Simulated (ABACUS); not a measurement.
Runs of ABACUS 3.10.1 on SiO2. It takes space group R32 (No. 155, trigonal). The conventional cell has a = 7.951 Å, b = 7.951 Å, c = 7.850 Å, α = 90.00°, β = 90.00°, γ = 120.00°. Si (site symmetry 2) is surrounded by 4 O at 1.61 to 1.62 Å. O (site symmetry 2) has 2 Si at 1.61 Å as nearest neighbours. O (site symmetry 2) is surrounded by 2 Si at 1.62 Å. The cell comes from a database or a generator and needn't be the stable form of this composition.

| level | pressure (GPa) | relaxed volume (Å³/atom) | largest force (eV/Å) |
| --- | --- | --- | --- |
| WC | 0.0 | (b) | 0.02 |
| LDA | 0.0 | 16.29 | 0.01 |
| SCAN | 0.0 | 16.48 | 0.01 |
| PBEsol | 0.0 | 16.45 | 0.02 |
| AM05 | 0.0 | (a) | 0.02 |

Alike in all rows: task relaxation of cell and atoms; potentials or basis SG15 ONCV 1.2 PBE, DZP LCAO (the cutoffs set its grid); no spin polarisation; cell relaxed; k mesh 4 × 4 × 4; cutoff (eV) 1361; smearing fermi-dirac 0.05 eV.

Question: Estimate the missing entries.

Answer: (a) 16.66; (b) 16.49.

Caveats: the atomic orbitals were generated for these runs and aren't a published set; the potentials were made for another functional, which shifts forces and pressure; the basis of atomic orbitals isn't converged, which shifts pressures, moduli and gaps.

Runs at the PBE level aren't shown here.

Wall time of the runs with 9 atoms in the input: AM05 cell relaxation, 99 s; LDA cell relaxation, 1.9 min; PBEsol cell relaxation, 2 min; WC cell relaxation, 2.7 min; SCAN cell relaxation, 3.3 min. They ran on 4 MPI ranks of Intel Xeon Platinum 8488C (Sapphire Rapids). Each time covers all that its run computed. The hosts were shared with other jobs, which can slow a run.
